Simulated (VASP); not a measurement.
Runs of VASP 6.6.1 on Ac. The structure is cubic, space group Fm-3m (No. 225). Conventional cell: a = 5.311 Å, b = 5.311 Å, c = 5.311 Å, α = 90.00°, β = 90.00°, γ = 90.00°. Around Ac (site symmetry m-3m) lie 12 Ac at 3.76 Å. 

| level | potentials or basis | spin | gap on the mesh (eV) | pressure (GPa) |
| --- | --- | --- | --- | --- |
| PBE | VASP PAW PBE potentials, release 64 (Ac) | off | none | 6.5 |
| PBE | VASP PAW PBE potentials, release 64 (Ac) | non-collinear, zero start, SOC | - | (a) |
| LDA | VASP PAW LDA potentials, release 64 (Ac) | off | none | 2.8 |
| PBEsol | VASP PAW PBE potentials, release 64 (Ac) | off | none | 4.1 |

Alike in all rows: task single point; cell as given; k mesh 11 × 11 × 11; cutoff (eV) 520; smearing fermi-dirac 0.05 eV.

**Question.** Fill in the values left out.

**Answer.** (a) 6.1.

Caveats: spin-orbit coupling is left out, which moves the levels of the heavy elements (some runs); the PAW data sets were made with another functional, which shifts forces and pressure a little (some runs).

A k mesh can miss the band edges, and rows without SOC leave out spin-orbit coupling on Ac.

A gap of «none» marks a metal or a gap under the smearing width.

Wall time of the runs: LDA single point, 12 s; PBE single point, 14 s; PBEsol single point, 29 s; PBE single point with spin-orbit coupling, 2.5 min. They ran on one MPI rank of Intel Xeon Platinum 8488C (Sapphire Rapids). Launch command of the longest: `mpirun -np 1 vasp_ncl > vasp.out`. This isn't a like-for-like benchmark. The hosts were shared, so the times are rough.
